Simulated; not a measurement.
The system is LaC2.

```
La C
1.0
    -1.96700    1.96700    3.28600
     1.96700   -1.96700    3.28600
     1.96700    1.96700   -3.28600
La C
1 2
Direct
  0.00000 0.00000 0.00000
  0.59700 0.59700 0.00000
  0.40300 0.40300 0.00000
```

```yaml
Program: an electronic-structure code
Task: relaxation of cell and atoms
Functional: RPBE
Dispersion: D4
Potentials_or_basis: built-in PAW
Cutoff: "420 eV (not typed: the program's choice for these potentials)"
k_mesh: 10 × 10 × 10
Occupations: fermi-dirac, width 0.05 eV
Spin: no spin polarisation
```

At the start: volume 16.95 Å³/atom.

Problem. How do energy, volume and symmetry change on relaxing?

Solution. It ends after 4 steps and the volume is 16.73 Å³/atom (-1.3 %); space group I4/mmm (No. 139, to 0.05 Å).

Step by step:
```
step  energy change (eV)  largest force (eV/Å)  volume (Å³)
   1              0.0000                1.6081        50.86
   2             -0.0232                0.0965        50.18
   3             -0.0232                0.0090        50.19
   4             -0.0226                0.0086        50.19
```

Final structure:
```
La C
1.0
    -1.95856    1.95856    3.27086
     1.95856   -1.95856    3.27086
     1.95856    1.95856   -3.27086
La C
1 2
Direct
  0.00000 0.00000 0.00000
  0.59930 0.59930 0.00000
  0.40070 0.40070 0.00000
```

Caveat: the plane-wave basis is chosen anew once the cell has moved, so the energies of steps on either side of that aren't comparable; the PAW data sets come from PBE, with cores solved anew for the run's functional, which leaves a small shift of forces and pressure.

Cost: the RPBE+D4 cell relaxation behind this (3 atoms in its input) took 10 s on 2 threads of Intel Xeon Platinum 8488C (Sapphire Rapids), with a peak memory of 0.46 GiB. Launch command: `dft run input.yaml --threads 2 --pin off --max-ram 5632MiB --backend cpu --events-out ev --progress --plain --runs-dir out`. The host was shared with other jobs. The program was a development build.
